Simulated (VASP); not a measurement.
Here is a VASP 6.6.1 calculation.

The input INCAR:

```
PREC = Accurate
ENCUT = 520
EDIFF = 1E-6
ISMEAR = 0
SIGMA = 0.1
LREAL = F
LASPH = T
NELM = 120
ALGO = Normal
ISIF = 3
LWAVE = F
LCHARG = F
GGA = PE
IBRION = 2
NSW = 90
EDIFFG = -0.01
```

Contents of KPOINTS:

```
regular mesh
0
Gamma
  9 9 9
```

POSCAR

```
YN
1.0
    0.0000000000      2.4385000000      2.4385000000
    2.4385000000      0.0000000000      2.4385000000
    2.4385000000      2.4385000000      0.0000000000
Y N
1 1
Direct
    0.0000000000      0.0000000000      0.0000000000
    0.5000000000      0.5000000000      0.5000000000
```

Potentials or basis: VASP PAW PBE potentials, release 64 (Y_sv, N).

Command:

```sh
$ cat potpaw_PBE.64/Y_sv/POTCAR potpaw_PBE.64/N/POTCAR > POTCAR
$ mpirun -np 1 vasp_std > vasp.out
```

(1) What does it give for the space group after relaxing (to 0.05 Å)?

(2) What does it give for the relaxed cell?

(3) What does it give for the relaxed volume?

(4) Estimate the band gap on the k mesh.

Answers

(1) Fm-3m (No. 225).

(2) a = 3.468 Å, b = 3.468 Å, c = 3.468 Å, α = 60.00°, β = 60.00°, γ = 60.00°.

(3) 14.75 Å³/atom.

(4) 0.26 eV, indirect (least direct gap 0.68 eV).

Caveat: an odd mesh through Γ misses points on the zone boundary, where band edges often lie.

The PBE cell relaxation behind this (2 atoms in its input) took 27 s of wall time on one MPI rank of Intel Xeon Platinum 8488C (Sapphire Rapids). The host was shared, so the time is rough.
